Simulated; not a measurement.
# TaRu (P1): convergence with k mesh

Aim: find how far k mesh must go before the results for TaRu settle, at LDA. This setting moves, with any that are tied to it; all else stays.

Program: an electronic-structure code. These are calculated values, not measurements. Logs are shortened: lines on timing, memory, paths and dates and some standing lists are left out, and cuts for length are marked.

**1. The cell of the first run**

The typed cell holds 2 atoms: a = 2.867 Å, b = 2.867 Å, c = 4.162 Å, α = 90.00°, β = 90.00°, γ = 109.53°.

The cell comes from a database or a generator and needn't be the stable form of this composition.

The cell isn't the ideal one: atoms moved at random, drawn with an rms of 0.05 Å.

**2. With k mesh 3 × 3 × 2**

input.yaml reads:

```yaml
crystal:
  lattice:
    - [1.654122, -2.341613, 0.0]
    - [1.654122, 2.341613, 0.0]
    - [0.0, 0.0, 4.162423]
  atoms:
    - { symbol: Ta, position: [0.508285, 0.509398, 0.495954] }
    - { symbol: Ru, position: [0.010428, -0.022121, -0.013838] }
hamiltonian:
  xc: lda
  pseudopotentials: { kind: paw }
kpoints:
  mp_grid: { grid: [3, 3, 2] }
scf:
  occupations: { method: gaussian, width: 0.1 }
output:
  forces: true
  stress: true
  eigenvalues: true
```

Potentials or basis: built-in PAW.

The run is started by

```console
$ dft run input.yaml --threads 2 --pin off --max-ram 5632MiB --backend cpu --events-out ev --progress --plain --runs-dir out
```

It took 0.32 s on 2 threads of Intel Xeon 6975P-C (Granite Rapids), shared host; peak memory 0.33 GiB.

What came out:

```yaml
Free_energy: -15440.9893 eV
Pressure: -12.3 GPa
Largest_force: 0.377 eV/Å
Band_gap_on_the_k_mesh: none (metal or under the smearing width)
```

**3. With k mesh 4 × 4 × 3**

Changes to input.yaml since step 2:

```diff
@@ -12,3 +12,3 @@
 kpoints:
-  mp_grid: { grid: [3, 3, 2] }
+  mp_grid: { grid: [4, 4, 3] }
 scf:
```

Potentials or basis: built-in PAW.

The run is started by

```console
$ dft run input.yaml --threads 2 --pin off --max-ram 5632MiB --backend cpu --events-out ev --progress --plain --runs-dir out
```

Run time: 0.49 s. Hardware: 2 threads of Intel Xeon 6975P-C (Granite Rapids), shared host; peak memory 0.35 GiB.

What came out:

```yaml
Free_energy: -15441.0032 eV
Pressure: -13.8 GPa
Largest_force: 0.478 eV/Å
Band_gap_on_the_k_mesh: none (metal or under the smearing width)
```

**4. With k mesh 5 × 5 × 3**

Changes to input.yaml since step 3:

```diff
@@ -12,3 +12,3 @@
 kpoints:
-  mp_grid: { grid: [4, 4, 3] }
+  mp_grid: { grid: [5, 5, 3] }
 scf:
```

The run is started by

```console
$ dft run input.yaml --threads 2 --pin off --max-ram 5632MiB --backend cpu --events-out ev --progress --plain --runs-dir out
```

It took 0.66 s on 2 threads of Intel Xeon 6975P-C (Granite Rapids), shared host; peak memory 0.36 GiB.

Results:

| Item | Value |
| --- | --- |
| Free energy | -15441.0497 eV |
| Pressure | -13.8 GPa |
| Largest force | 0.489 eV/Å |
| Band gap on the k mesh | none (metal or under the smearing width) |

**5. With k mesh 6 × 6 × 4**

Changes to input.yaml since step 4:

```diff
@@ -12,3 +12,3 @@
 kpoints:
-  mp_grid: { grid: [5, 5, 3] }
+  mp_grid: { grid: [6, 6, 4] }
 scf:
```

The run is started by

```console
$ dft run input.yaml --threads 2 --pin off --max-ram 5632MiB --backend cpu --events-out ev --progress --plain --runs-dir out
```

Run time: 1 s. Hardware: 2 threads of Intel Xeon 6975P-C (Granite Rapids), shared host; peak memory 0.4 GiB.

What came out:

| Item | Value |
| --- | --- |
| Free energy | -15441.0132 eV |
| Pressure | -13.2 GPa |
| Largest force | 0.462 eV/Å |
| Band gap on the k mesh | none (metal or under the smearing width) |

**6. With k mesh 7 × 7 × 5**

Changes to input.yaml since step 5:

```diff
@@ -12,3 +12,3 @@
 kpoints:
-  mp_grid: { grid: [6, 6, 4] }
+  mp_grid: { grid: [7, 7, 5] }
 scf:
```

Potentials or basis: built-in PAW.

The run is started by

```console
$ dft run input.yaml --threads 2 --pin off --max-ram 5632MiB --backend cpu --events-out ev --progress --plain --runs-dir out
```

Wall time 1.6 s (2 threads of Intel Xeon 6975P-C (Granite Rapids), shared host); peak memory 0.42 GiB.

Results (log left out):

```yaml
Free_energy: -15440.9954 eV
Pressure: -13.3 GPa
Largest_force: 0.466 eV/Å
Band_gap_on_the_k_mesh: none (metal or under the smearing width)
```

**7. With k mesh 9 × 9 × 6**

Changes to input.yaml since step 6:

```diff
@@ -12,3 +12,3 @@
 kpoints:
-  mp_grid: { grid: [7, 7, 5] }
+  mp_grid: { grid: [9, 9, 6] }
 scf:
```

The run is started by

```console
$ dft run input.yaml --threads 2 --pin off --max-ram 5632MiB --backend cpu --events-out ev --progress --plain --runs-dir out
```

It took 2.9 s on 2 threads of Intel Xeon 6975P-C (Granite Rapids), shared host; peak memory 0.49 GiB.

It converged, with:

```yaml
Free_energy: -15441.0316 eV
Pressure: -13.7 GPa
Largest_force: 0.474 eV/Å
Band_gap_on_the_k_mesh: none (metal or under the smearing width)
```

**8. With k mesh 11 × 11 × 7**

Changes to input.yaml since step 7:

```diff
@@ -12,3 +12,3 @@
 kpoints:
-  mp_grid: { grid: [9, 9, 6] }
+  mp_grid: { grid: [11, 11, 7] }
 scf:
```

The run is started by

```console
$ dft run input.yaml --threads 2 --pin off --max-ram 5632MiB --backend cpu --events-out ev --progress --plain --runs-dir out
```

It took 4.8 s on 2 threads of Intel Xeon 6975P-C (Granite Rapids), shared host; peak memory 0.59 GiB.

The run converged. Its results:

```yaml
Free_energy: -15441.0120 eV
Pressure: -13.6 GPa
Largest_force: 0.473 eV/Å
Band_gap_on_the_k_mesh: none (metal or under the smearing width)
```

**9. With k mesh 13 × 13 × 9**

Changes to input.yaml since step 8:

```diff
@@ -12,3 +12,3 @@
 kpoints:
-  mp_grid: { grid: [11, 11, 7] }
+  mp_grid: { grid: [13, 13, 9] }
 scf:
```

Potentials or basis: built-in PAW.

The run is started by

```console
$ dft run input.yaml --threads 2 --pin off --max-ram 5632MiB --backend cpu --events-out ev --progress --plain --runs-dir out
```

Wall time 9.3 s (2 threads of Intel Xeon 6975P-C (Granite Rapids), shared host); peak memory 0.77 GiB.

The run converged. Its results:

| Property | Result |
| --- | --- |
| Free energy | -15441.0189 eV |
| Pressure | -13.6 GPa |
| Largest force | 0.473 eV/Å |
| Band gap on the k mesh | none (metal or under the smearing width) |

**10. With k mesh 16 × 16 × 11**

Changes to input.yaml since step 9:

```diff
@@ -12,3 +12,3 @@
 kpoints:
-  mp_grid: { grid: [13, 13, 9] }
+  mp_grid: { grid: [16, 16, 11] }
 scf:
```

Potentials or basis: built-in PAW.

The run is started by

```console
$ dft run input.yaml --threads 2 --pin off --max-ram 5632MiB --backend cpu --events-out ev --progress --plain --runs-dir out
```

Standard output:

```text
Warning: RAYON_NUM_THREADS=2 ignored (pool sized by the plan → 2); use --threads N
Engine: dft, x86_64-unknown-linux-gnu
Pseudopotentials: kind: paw
Pseudopotential: Ta, paw, valence charge 13, recommended cutoff 420 eV (normal), Ta.paw
Pseudopotential: Ru, paw, valence charge 16, recommended cutoff 420 eV (normal), Ru.paw
Functional definition: SPW92
  exchange = slater_x
  correlation = pw_c
Crystal: 2 atoms, lattice volume = 32.245 Å³
Basis set: ecut = 420 eV, 627 PW (Γ)
Bands: 19, of which v1, the nominal top of the filled ones, is band 15 counted from 1 (14 counted from 0)
Symmetry: 1 space group operations
Space group: P1 (ITA 1), of the structure as read, at distance tolerance 3.2e-5 Å
k-points: 1410 of 2816 (time reversal used)
Non-local potential: Ta, projectors of the file, l = 0: 3, l = 1: 2, l = 2: 2, l = 3: 1
Non-local potential: Ru, projectors of the file, l = 0: 3, l = 1: 2, l = 2: 2, l = 3: 1
PAW form: soft (Blöchl's): semilocal exchange-correlation on the pseudo side does not see the compensation charge
PAW frozen core: Ta, regenerated for the run's functional, and the local potential with it (the file was generated under x = pbe(κ = 0.804, μ = 0.2195149727645171), c = pbe(β = 0.06672455060314922))
PAW frozen core: Ru, regenerated for the run's functional, and the local potential with it (the file was generated under x = pbe(κ = 0.804, μ = 0.2195149727645171), c = pbe(β = 0.06672455060314922))
PAW one-centre angular grid: Ta, 590 points (default); XC on 64 Gauss nodes
PAW one-centre angular grid: Ru, 590 points (default); XC on 64 Gauss nodes
Initial density: superposition of atomic densities (neutral atoms: chi_scale 0, normalization atom), corrected by the library's trained network
Initial wavefunctions: pseudopotential atomic-orbital guess
Functional: x = slater, c = lda
SCF iter   1: F=—  HF=-15441.034527 eV  |F-HF|=—  |Δ(HF+E_count)|=         —  Δρ=1.77e-2  dr2=1.97e-1  ethr=1.77e-3  ⟨swp⟩=5.1  Hψ=112985  notcnv=0
preconditioner: auto → none  [metal: Δε(μ)=0.002 eV  Ē_g=5.397 eV  σ=0.100 eV  W_gap=0.01  n_scr=6 (ndim 8)  ℏωp=23.6 eV  f_vac=0.000  D(μ)=2.47/eV (n_scr^D=22)  sad-step TF]
SCF iter   2: F=—  HF=-15441.028349 eV  |F-HF|=—  |Δ(HF+E_count)|=   6.18e-3  Δρ=1.30e-2  dr2=1.24e-1  ethr=6.81e-4  ⟨swp⟩=1.0  Hψ=38084  notcnv=0
SCF iter   3: F=—  HF=-15441.016803 eV  |F-HF|=—  |Δ(HF+E_count)|=   1.15e-2  Δρ=3.12e-3  dr2=3.24e-3  ethr=4.27e-4  ⟨swp⟩=1.1  Hψ=26565  notcnv=0
SCF iter   4: F=—  HF=-15441.016362 eV  |F-HF|=—  |Δ(HF+E_count)|=   4.41e-4  Δρ=9.71e-4  dr2=1.16e-4  ethr=1.12e-5  ⟨swp⟩=2.5  Hψ=45522  notcnv=0
SCF iter   5: F=—  HF=-15441.016345 eV  |F-HF|=—  |Δ(HF+E_count)|=   1.76e-5  Δρ=1.42e-4  dr2=1.40e-5  ethr=4.00e-7  ⟨swp⟩=2.1  Hψ=38665  notcnv=0
SCF iter   6: F=—  HF=-15441.016342 eV  |F-HF|=—  |Δ(HF+E_count)|=   2.14e-6  Δρ=7.09e-5  dr2=4.60e-6  ethr=4.81e-8  ⟨swp⟩=2.2  Hψ=40710  notcnv=0  defer=9
SCF iter   7: F=—  HF=-15441.016341 eV  |F-HF|=—  |Δ(HF+E_count)|=   1.09e-6  Δρ=2.81e-5  dr2=6.35e-7  ethr=1.59e-8  ⟨swp⟩=2.0  Hψ=33622  notcnv=0  defer=9
SCF iter   8: F=-15441.016341 eV  HF=-15441.016341 eV  |F-HF|=2.00e-8  |Δ(HF+E_count)|=   1.59e-7  Δρ=5.97e-6  dr2=2.43e-8  ethr=3.45e-10  ⟨swp⟩=5.9  Hψ=100663  notcnv=0
SCF 1 converged in 8 iterations: F = -15441.016341 eV  dr2 = 2.43e-8
SCF converged after 8 iterations
Free energy (F): -15441.016341 eV
Harris-Foulkes:  -15441.016341 eV  (|F-HF|=2.00e-8)
Internal energy: -15441.003846 eV  (E = F + TS)
E sigma→0 (E₀):  -15441.010094 eV
Entropy (-TS):   -0.012495 eV (-6.247 meV/atom)
Fermi energy:    20.216556 eV
--- Per-component energies (eV) ---
  E_band       = -193.583693
  E_kinetic    = 879.666187
  E_local      = -1984.305950  (includes V_loc(G=0)·N_el)
  E_nonlocal   = 369.381592
  E_hartree    = 663.495738
  E_xc         = -405.784119
  E_vxc        = -442.205094  (∫ρ·V_xc dr)
  E_paw        = -11490.419086  (= ΣΔE_a)
  E_vpaw       = -343.111420  (= ΣTr[D̂ρ^β])
  E_aug_tail   = -0.000084  (compensation charges beyond the density's cutoff)
  E_ewald      = -3473.868713
  E_core_change = 0.830588  (= ΣΔE_core)
  E_smearing   = -0.012495  (= −TS)
  E_closure    = -0.000000  (closes the sum)
  Σ components = -15441.016341   (vs F -15441.016341, Δ=0.00e0)
--- Forces (eV/Å), atoms counted from 1 ---
  atom   1  Ta    -0.18442699    -0.27940544    -0.33809094
  atom   2  Ru     0.18442563     0.27940533     0.33838323
  max |Σ_I F_I| component: 2.92e-4 eV/Å
--- Stress (GPa, compression-positive) ---
      -12.421154      -0.039021       0.185910
       -0.039021     -14.336248       0.209884
        0.185910       0.209884     -13.910496
  P = ⅓ Tr σ = -13.5560 GPa (-135.560 kbar)
--- Band table (eV; the first three rows and the last of 1410) ---
  k-point 0: bands = ["-52.2938", "-47.6439", "-22.4667", "-22.2367", "-22.0701", "-14.2087", "-13.7882", "-13.6372", "12.0355", "14.7768", "16.5788", "17.5670", "18.6199", "19.8580", "19.8807", "21.1621", "22.7654", "23.6740", "23.8610"]
  k-point 1: bands = ["-52.2937", "-47.6441", "-22.4643", "-22.2364", "-22.0700", "-14.2153", "-13.7897", "-13.6372", "12.1399", "14.8223", "16.6128", "17.6576", "18.6510", "19.7740", "19.8816", "20.9356", "22.6132", "23.5869", "23.8252"]
  k-point 2: bands = ["-52.2933", "-47.6448", "-22.4579", "-22.2355", "-22.0700", "-14.2331", "-13.7935", "-13.6370", "12.4438", "14.9432", "16.7122", "17.9179", "18.7399", "19.5809", "19.8473", "20.3493", "22.1760", "23.3759", "23.7330"]
  k-point 1409: bands = ["-52.2403", "-47.5484", "-22.4402", "-22.3893", "-22.3761", "-14.6176", "-14.2101", "-14.1124", "16.0836", "16.3265", "16.6609", "17.4267", "18.0684", "19.2069", "20.5364", "21.3787", "22.0242", "26.5962", "26.9286"]
```

It took 16 s on 2 threads of Intel Xeon 6975P-C (Granite Rapids), shared host; peak memory 1.1 GiB.

Results:

```yaml
Free_energy: -15441.0163 eV
Pressure: -13.6 GPa
Largest_force: 0.476 eV/Å
Band_gap_on_the_k_mesh: none (metal or under the smearing width)
```

**11. Summary**

```csv
k mesh,"energy less the tightest run, at zero smearing (meV/atom)",pressure (GPa),largest force (eV/Å),SCF cycles,CPU time (s),peak memory (GiB)
3 × 3 × 2,14.75,-12.32,0.377,6,0.53,0.33
4 × 4 × 3,5.75,-13.80,0.478,7,0.86,0.35
5 × 5 × 3,-18.46,-13.83,0.489,7,1.2,0.36
6 × 6 × 4,2.15,-13.20,0.462,8,1.9,0.4
7 × 7 × 5,11.47,-13.29,0.466,8,3,0.42
9 × 9 × 6,-8.61,-13.71,0.474,8,5.5,0.49
11 × 11 × 7,2.37,-13.57,0.473,7,9.3,0.59
13 × 13 × 9,-1.30,-13.58,0.473,8,18,0.77
16 × 16 × 11,0.00,-13.56,0.476,8,32,1.1
```

Against the tightest run, the pressure stays within 0.1 GPa from 11 × 11 × 7 on; the largest force stays within 0.005 eV/Å from 9 × 9 × 6 on. Not settled before the last step: the energy (to 1 meV/atom). Meshes of other sizes hit other points, so gaps and Fermi surfaces needn't settle smoothly. The tightest run that finished is the yardstick and may itself not be fully converged.

Caveats: the PAW data sets come from PBE, with cores solved anew for the run's functional, which leaves a small shift of forces and pressure.
